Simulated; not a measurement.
LiH₂N — quadrupolar parameters

The cell is a Materials Project structure (computed, not necessarily an observed phase), taken as it stands.

```cif
data_LiH2N
_symmetry_space_group_name_H-M 'I-4'
_symmetry_Int_Tables_number 82
_cell_length_a 4.9358
_cell_length_b 4.9358
_cell_length_c 10.1979
_cell_angle_alpha 90.000
_cell_angle_beta 90.000
_cell_angle_gamma 90.000
loop_
_atom_site_label
_atom_site_type_symbol
_atom_site_symmetry_multiplicity
_atom_site_Wyckoff_symbol
_atom_site_fract_x
_atom_site_fract_y
_atom_site_fract_z
Li1 Li 2 d 0.5000 0.0000 0.2500
Li2 Li 4 f 0.5000 0.0000 0.4934
Li4 Li 2 a 0.0000 0.0000 0.0000
H5 H 8 g 0.5833 0.3345 0.8761
H9 H 8 g 0.2699 0.6131 0.3074
N N 8 g 0.2308 0.7542 0.8844
```

One atom of each set is listed; the run and its k-mesh use a cell of 16 atoms with edges of 6.18, 6.18, 6.18 Å.

The numbers come from a DFT calculation (r2SCAN, plane waves and PAW, scalar-relativistic, 500 eV cutoff, Γ-centred 8×8×8 k-points, Fermi–Dirac smearing 0.02 eV).

V_zz is the principal component of the electric field gradient with the largest magnitude, η = (V_xx − V_yy)/V_zz and C_Q = eQV_zz/h.

6Li: I = 1, Q = -0.8080 mb; H-2: I = 1, Q = 2.858 mb; ¹⁴N: I = 1, Q = 20.44 mb. Nuclear quadrupole moments: year-2017 set (Pyykkö).

| site | atoms | first shell | V_zz (10²¹ V/m²) | η | C_Q (MHz) |
| --- | --- | --- | --- | --- | --- |
| Li1 | 1 | 4 N at 2.18 Å | -0.098 | 0.00 | 0.002 |
| Li2 | 2 | 4 N at 2.03–2.19 Å | 0.11 | 0.74 | -0.002 |
| Li4 | 1 | 4 N at 2.04 Å | 0.14 | 0.00 | -0.003 |
| H5 | 4 | 1 N at 1.02 Å | 3.80 | 0.10 | 0.263 |
| H9 | 4 | 1 N at 1.02 Å | 3.72 | 0.11 | 0.257 |
| N | 4 | 2 H at 1.02 Å, 4 Li at 2.03–2.19 Å | -7.32 | 0.85 | -3.62 |

An axis of threefold or higher order runs through Li1 and Li4, so V_zz lies along it and η is zero. At H5 and H9 V_zz points along its bond to N (within 2°) in each case.

With these PAW files V_zz is typically within 2 to 3 % of all-electron values, but misses above 10 % occur on Li.

The run behind this (16 atoms in its input) took 34 s of wall time on one thread of Intel Xeon 6975P-C (Granite Rapids). Command: `dft run input.yaml --threads 1 --pin off --max-ram 2560MiB --backend cpu --events-out ev --progress --plain --runs-dir out`. The host was shared, and the program was a development build.
